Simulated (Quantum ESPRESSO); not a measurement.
**AlAs: zone-centre phonons and dielectric response under several settings**

```
As Al
1.0
     0.00000    2.83040    2.83040
     2.83040    0.00000    2.83040
     2.83040    2.83040    0.00000
As Al
1 1
Cartesian
  4.2456 4.2456 4.2456
  0.0000 0.0000 0.0000
```

All runs used Quantum ESPRESSO 7.5; k mesh 6 × 6 × 6, shifted; no spin polarisation; occupations smeared at first, fixed for the response.

| level | potentials | geometry | cutoff (eV) | volume (Å³/atom) | pressure (GPa) | lowest optical mode without the field (cm⁻¹) | highest mode with the field (cm⁻¹) | ε∞ (mean) | ε0 (mean) | Born charge of atom 1 (e) |
| --- | --- | --- | --- | --- | --- | --- | --- | --- | --- | --- |
| PBE+D2 | PseudoDojo 0.4.1 SR PBE standard | relaxed cell | 1143 | 22.44 | 0.0 | 364 | 398 | 9.22 | 11.1 | -2.11 |
| PBE+D3(BJ) | PseudoDojo 0.4.1 SR PBE standard | relaxed cell | 1143 | 22.72 | 0.0 | 360 | 395 | 9.29 | 11.2 | -2.12 |
| PBEsol | PseudoDojo 0.4.1 SR PBEsol standard | given cell, atoms relaxed | 1143 | 22.67 | ? | ? | ? | ? | ? | ? |
| PBE | SSSP 1.3 efficiency PBE | relaxed cell | 748 | 23.54 | 0.0 | 347 | 382 | 9.60 | 11.6 | -2.17 |
| PBE | SG15 PBE 1.2 | relaxed cell | 1020 | 23.50 | 0.0 | 347 | 381 | 9.67 | 11.7 | -2.15 |
| LDA | GBRV 1.5 LDA | relaxed cell | 612 | 22.38 | 0.0 | 360 | 395 | 9.58 | 11.5 | -2.13 |

What stands in the row left open?

Pressure 0.5 GPa; lowest optical mode without the field 357 cm⁻¹; highest mode with the field 392 cm⁻¹; ε∞ 9.47; ε0 11.4; Born charge of atom 1 -2.13 e.

The runs don't all hold the same shells in valence.

Run times: 6 timed runs behind this needed 5.4 to 19 min of wall time each (median 9.5 min), on one thread of Intel Xeon Platinum 8259CL (Skylake/Cascade Lake) or Intel Xeon Platinum 8488C (Sapphire Rapids). For example: LDA phonon run, 5.4 min; PBE+D2 phonon run, 10 min; PBE phonon run (2 runs), 8 to 19 min each; PBEsol phonon run, 15 min. The times give a sense of scale, and aren't a controlled comparison. The hosts were shared, so the times are rough.
